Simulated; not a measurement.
Put GeS2 in I4_1/amd (No. 141): Ge on 4b; S on 8d.

All numbers below come from DFT PBE, scalar-relativistic, plane waves, PAW. Cutoff 420 eV, Γ-centred mesh, Gaussian smearing, no spin polarisation.

Energies over the elements count from the elements' standard structures at the same level, with no fitted energy shifts.

Question: Predict the relaxed structure.

Answer:

Space group I4_1/amd:1 (No. 141). a = 7.460 Å, b = 7.460 Å, c = 10.359 Å, α = 90.00°, β = 90.00°, γ = 90.00°
```json
{"atom": "Ge", "site": "4b", "symmetry": "-4m2", "x": "0.0000", "y": "0.0000", "z": "0.5000"}
{"atom": "S", "site": "8d", "symmetry": ".2/m.", "x": "0.5000", "y": "0.2500", "z": "0.1250"}
```

Around Ge lie 4 S at 2.27 Å; S has 2 Ge at 2.27 Å. Another local minimum with the same sites may exist.

Question: And its energy and gap?

Answer: The formation energy is +0.33 eV/atom and the gap on the 8×8×8 mesh of the 6-atom cell is 0 eV (a metal). The separate elements lie lower, so it is unstable against them.

The last run used Gaussian smearing of 0.10 eV. The reference form of S is held partly by dispersion forces, which this level lacks. Symmetry constrained the relaxation, so the result can be a saddle point. Another cell of GeS2 relaxed alike, in P4_2/nmc (a Materials Project cell), lies 0.62 eV/atom lower, so this cell isn't the stable form at this level.

Wall-clock times with 6 atoms in the input, where recorded: PBE single point, 4.3 s; PBE cell relaxation (3 runs), 19 s to 3.6 min each. They ran on one thread of Intel Xeon at 2.7 GHz. Launch command: `dft run input.yaml --threads 1 --pin off --max-ram 2560MiB --backend cpu --events-out ev --progress --plain --runs-dir out`. Each time covers all that its run computed. The hosts were shared, and the program was a development build.
